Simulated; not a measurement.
Structure optimisation: lutetium, hcp

Level of theory: DFT, PBEsol, plane waves (420 eV) with PAW, scalar-relativistic. The PAW files were generated under PBE, with cores re-solved for the functional.

k-point mesh 10×10×6, Fermi-Dirac smearing 0.1 eV, no spin polarisation. Cell and atoms relax.

Starting structure:

```
Lu
1.0
     3.50310    0.00000    0.00000
    -1.75155    3.03377    0.00000
     0.00000    0.00000    5.55090
Lu
2
Direct
  0.33333 0.66667 0.25000
  0.66667 0.33333 0.75000
```

Task: What cell does the relaxation end in?

Result: P6_3/mmc with a = 3.444 Å, c = 5.362 Å (c/a = 1.557); 27.54 Å³ per atom against 29.50 at the start (-6.6 %).

Task: How much energy does the relaxation gain?

Result: 20.5 meV per atom.

Path of the relaxation (the plane waves are chosen anew near the end, which can shift the energy a little):

```tsv
step	E − E(final) (meV/atom)	V (Å³/atom)	P (GPa)	max force (eV/Å)
0	20.54	29.496	-2.99	0.000
1	-0.22	27.377	0.30	0.000
2	-0.42	27.543	-0.01	0.000
3	-0.43	27.537	0.00	0.000
4	0.00	27.537	-0.01	0.000
```

A run of the PBEsol relaxation behind this (2 atoms in its input) needed 7.3 s (wall time) on 4 threads (processor not recorded). The program was a development build.
